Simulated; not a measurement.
Band structure of CuAu

```
Cu Au
1.0
     2.85070    0.00000    0.00000
     0.00000    2.85070    0.00000
     0.00000    0.00000    3.58161
Cu Au
1 1
Direct
  0.50000 0.50000 0.50000
  0.00000 0.00000 0.00000
```

Atoms are numbered in the order listed.

Conventional cell: a = 2.851 Å, b = 2.851 Å, c = 3.582 Å, α = 90.00°, β = 90.00°, γ = 90.00°. Around Cu (atom 1) lie 8 Au at 2.70 Å and 4 Cu at 2.85 Å. Around Au (atom 2) lie 8 Cu at 2.70 Å and 4 Au at 2.85 Å.

Structure from Materials Project entry mp-522 (possibly hypothetical), not relaxed further.

Spin–orbit coupling is left out, though it moves levels of the heavy atoms by tenths of an eV or more.

Computed with DFT, r2SCAN, all-electron LAPW, scalar-relativistic.

The runs use a Γ-centred 12×12×9 k mesh, Fermi–Dirac smearing of 0.05 eV, basis error target 0.5 meV/atom, no spin polarisation.

Points in fractions of the reciprocal vectors of this cell: Γ (0, 0, 0), X (0, 0.5, 0), M (0.5, 0.5, 0), Z (0, 0, 0.5), R (0, 0.5, 0.5), A (0.5, 0.5, 0.5). The path joins them by straight lines in the order Γ–X–M–Γ–Z–R–A–Z–X; legs that retrace an earlier one aren't tabulated. Energies are in eV from the Fermi level.

Problem. List the levels at R between -14 and 7.5 eV.

Solution. -7.15, -6.78, -4.76, -4.38, -4.00, -2.68, -2.00, -1.82, -1.56, -1.53, -0.90, -0.87, 2.77, 4.89.

Problem. List the levels at A between -14 and 7.5 eV.

Solution. -6.70, -5.97 (×2), -3.52, -3.26, -3.24 (×2), -2.17, -1.88, -1.73, 5.67, 5.78 (×2), 6.19, 7.03.

Problem. List the levels at Γ between -14 and 7.5 eV.

Solution. -9.98, -6.75, -6.60, -4.25 (×2), -3.29, -2.78, -2.15, -1.72, -1.49 (×2), 2.95.

Problem. What is the band gap?

Solution. none: bands cross the Fermi level, a metal.

Cost: the run behind this (2 atoms in its input) took 90 s (wall time) on one thread (processor not recorded). The command was `dft run input.yaml --threads 1 --pin off --max-ram 2048MiB --backend cpu --events-out ev --progress --plain --runs-dir out`. The program was a development build.
